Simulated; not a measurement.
**EuIrGe3 (I4mm): equation of state**

One table from this session's results is given with a row withheld; the runs are named, their logs left out.

Method: DFT PBE+U (U_eff = 6 eV on Eu 4f), scalar-relativistic, plane waves, PAW.

These runs use a low cutoff (300 eV) and a coarse mesh on purpose, to show what cheap settings give: their numbers aren't properties of the material.

## Starting point

It takes space group Fmm2 (No. 42, orthorhombic). The conventional cell has a = 6.342 Å, b = 6.356 Å, c = 10.179 Å, α = 90.00°, β = 90.00°, γ = 90.00°. Eu (site symmetry mm2) is surrounded by 12 Ge at 3.29 to 3.43 Å and 5 Ir at 3.52 to 3.55 Å. Ge (site symmetry 2) is surrounded by 2 Ir at 2.48 Å and 2 Ge at 2.77 Å. Ge (site symmetry mm2) has 1 Ir at 2.41 Å and 4 Ge at 2.77 Å as nearest neighbours. Ir (site symmetry mm2) is surrounded by 5 Ge at 2.41 to 2.48 Å.

Coordinates:

```xyz
10
Lattice="-2.2424 2.2424 -5.0893 -2.2424 2.2424 5.0893 4.4945 4.4945 0.0000" Properties=species:S:1:pos:R:3 pbc="T T T"
Eu    0.0000    0.0000   -0.0044
Ge    2.2448    0.0025    2.4883
Ge    0.0025    2.2448    2.4883
Ge    0.0000    0.0000    5.9593
Ir    0.0000    0.0000    3.5485
Eu    0.0049    4.4896   -0.0044
Ge    2.2497    4.4921    2.4883
Ge    0.0074    6.7344    2.4883
Ge    0.0049    4.4896    5.9593
Ir    0.0049    4.4896    3.5485
```

This cell comes from an earlier session at PBE+U (U_eff = 6 eV on Eu 4f): 20.516 Å³/atom at 0.02 GPa, on a 4×4×4 mesh. The large moments point both ways and cancel.

Volume factors to run: 0.980, 1.020, 0.960, 1.040.

The first run:

Input file input.yaml:

```yaml
crystal:
  lattice:
    - [-2.2273034693, 2.2273034693, -5.0551129595]
    - [-2.2273034693, 2.2273034693, 5.0551129595]
    - [4.4643433678, 4.4643433678, 0.0]
  atoms:
    - { symbol: Eu, position: [0.0004330819, -0.0004330819, 0.0], spin: 7.61 }
    - { symbol: Ge, position: [-0.4944614638, -0.0055385371, 0.2499999954] }
    - { symbol: Ge, position: [0.0055385371, 0.4944614638, 0.2499999954] }
    - { symbol: Ge, position: [-0.5854807334, 0.5854807334, 0.0] }
    - { symbol: Ir, position: [-0.3486294392, 0.3486294392, 0.0] }
    - { symbol: Eu, position: [0.5004330994, 0.4995669006, 0.5], spin: -7.61 }
    - { symbol: Ge, position: [0.0055385371, 0.4944614638, 0.7500000046] }
    - { symbol: Ge, position: [0.5055385362, 0.9944614629, 0.7500000046] }
    - { symbol: Ge, position: [-0.0854807331, 1.0854807331, 0.5] }
    - { symbol: Ir, position: [0.1513705778, 0.8486294222, 0.5] }
basis:
  ecutwfc: 300
  ecutrho_ratio: 4
kpoints:
  mp_grid: { grid: [4, 4, 4] }
hamiltonian:
  xc: pbe
  hubbard:
    sites:
      - { species: Eu, l: f, u_eff: 6.0, starting_ns: start.occupation_matrices }
    ns_hold: { iters: 6 }
scf:
  occupations: { method: gaussian, width: 0.05 }
  lower_state_search: "off"
output:
  forces: true
  stress: true
  eigenvalues: true
  populations: true
magnetization:
  spin_polarized: true
relax:
  f_tol: 0.01
  max_steps: 40
  cell: { stress_tol: 0.1, fix: [volume] }
```

The open shells start from the occupation matrices of the run at the neighbouring geometry (file start.occupation_matrices).

Run with:

```console
$ dft run input.yaml --threads 4 --pin off --max-ram 10240MiB --backend cpu --events-out ev --progress --plain --runs-dir out
```

Among the steps run: Scaling the volume by 0.980; Scaling the volume by 1.020; Scaling the volume by 0.960; Scaling the volume by 1.040.

One of the session's tables, all rows but one given; the rest of the session is left out.

It belongs to the step «Energy and pressure against volume». 

| volume (Å³/atom) | energy (meV/atom) | pressure (GPa) |
| --- | --- | --- |
| 19.696 | 9.50 | 3.93 |
| 20.106 | 2.72 | 1.88 |
| 20.516 | 0.00 | 0.02 |
| 20.927 | ? | ? |
| 21.337 | 9.10 | -3.08 |

**Question.** Estimate the row for volume (Å³/atom) = 20.927.

Worked estimate for «energy (meV/atom)». A straight line through the neighbours (20.516, 0.00) and (21.337, 9.10) gives 0.00 + (9.10 − 0.00) × (20.927 − 20.516) / (21.337 − 20.516) = 4.56; a parabola fitted to 3 rows on both sides gives 2.13.

The run gave: energy (meV/atom): 2.25; pressure (GPa): -1.62. In «energy (meV/atom)» the line misses by +2.31 and the parabola by -0.12.

To keep in mind: Warnings in the runs' records: cutoff below recommended, filled band counts differ across k points, anti translation declined.

Timing: 5 of the runs behind this (inputs of 10 atoms) took 43 to 74 s of wall time each (median 54 s), on 4 threads of Intel Xeon 6975P-C (Granite Rapids). The hosts were shared, so the times are rough. The program was a development build.
